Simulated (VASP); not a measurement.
HCl, 2 atoms in the cell. The structure is tetragonal, space group I4mm (No. 107). The conventional cell has a = 3.871 Å, b = 3.871 Å, c = 5.475 Å, α = 90.00°, β = 90.00°, γ = 90.00°. H (site symmetry 4mm) has 6 Cl at 2.71 to 2.76 Å as nearest neighbours. Around Cl (site symmetry 4mm) lie 6 H at 2.71 to 2.76 Å.  The cell isn't the ideal one: all H atoms moved +0.025 Å, as atom 1 along Cartesian [0 0 1].

- Program: VASP 6.6.1
- Task: single point
- Functional: PBE
- Dispersion: D3(BJ)
- Potentials or basis: VASP PAW PBE potentials, release 64 (H, Cl)
- Cutoff: 520 eV
- k mesh: 16 × 16 × 16
- Occupations: gaussian, width 0.15 eV
- Spin: no spin polarisation
- Dipole correction: no
- Further INCAR settings: ALGO = Fast; EDIFF = 1e-06; NBANDS = 11

Potentials or basis: VASP PAW PBE potentials, release 64 (H, Cl).

The run is started by

```sh
$ cat potpaw_PBE.64/H/POTCAR potpaw_PBE.64/Cl/POTCAR > POTCAR
$ mpirun -np 1 vasp_std > vasp.out
```

Hardware: 1 thread of Intel(R) Xeon(R) 6975P-C (Granite Rapids), with other jobs on the host.

Estimate the wall time of this run.

Run time: 71 s on 1 thread of Intel(R) Xeon(R) 6975P-C (Granite Rapids), on a shared host, peak memory 0.28 GiB. Counts: scf iterations 14, k points 349.
